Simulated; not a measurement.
CaNi2: single point with PBE

Crystal: CaNi2.

```xyz
6
Lattice="0.0000 3.5627 3.5627 3.5627 0.0000 3.5627 3.5627 3.5627 0.0000" Properties=species:S:1:pos:R:3 pbc="T T T"
Ni    2.6845    2.6665    0.8860
Ni    2.6983    0.9165    2.7119
Ni    0.8958    2.6839    2.6295
Ni    0.8994    0.8985    0.8561
Ca    5.3416    5.3530    5.3732
Ca    3.5679    3.5688    3.5832
```

The cell is a database's computed one.

The cell isn't the ideal one: atoms moved at random, drawn with an rms of 0.05 Å.

```
Program             : unnamed code
Task                : single point
Functional          : PBE
Potentials or basis : built-in PAW
Cutoff              : 420 eV (not typed: the program's choice for these potentials)
k mesh              : 7 × 7 × 7
Occupations         : fermi-dirac, width 0.05 eV
Spin                : collinear spin, ferromagnetic start
Starting moments    : [1.0, 1.0, 1.0, 1.0, 0.0, 0.0] μB
```

| Item | Value |
| --- | --- |
| Pressure | 3.1 GPa |
| Largest force | 0.345 eV/Å |
| Band gap on the k mesh | none (metal or under the smearing width) |
| Net moment | 0.00 μB per cell |
| Absolute moment | 0.00 μB per cell |

Forces in eV/Å, atoms in the order of the input:
```
Ni   0.040  0.085  0.025
Ni  -0.202 -0.077 -0.269
Ni   0.049 -0.098  0.250
Ni   0.038 -0.049  0.285
Ca   0.073  0.056 -0.182
Ca   0.002  0.083 -0.109
```

Stress tensor (GPa, compression positive):
```
 3.11 -0.02  0.06
-0.02  3.00  0.02
 0.06  0.02  3.11
```

Levels at points of the mesh, in eV from the Fermi level:
Spin up:
| k point | band 43 | band 44 | band 45 | band 46 | band 47 | band 48 | band 49 | band 50 |
| --- | --- | --- | --- | --- | --- | --- | --- | --- |
| (0.00, 0.00, 0.00) | 0.12 | 0.14 | 0.15 | 0.48 | 0.50 | 0.59 | 0.61 | 0.61 |
Spin down:
```tsv
k point	band 42	band 43	band 44	band 45	band 46	band 47	band 48	band 49	band 50	band 51
(0.00, 0.00, 0.00)	-0.71	0.12	0.14	0.15	0.48	0.50	0.59	0.61	0.61	0.86
```

Wall time 3.7 min on 2 threads of Arm Neoverse V1 (shared host), peak memory 1.3 GiB.

Caveat: the starting moments weren't kept.
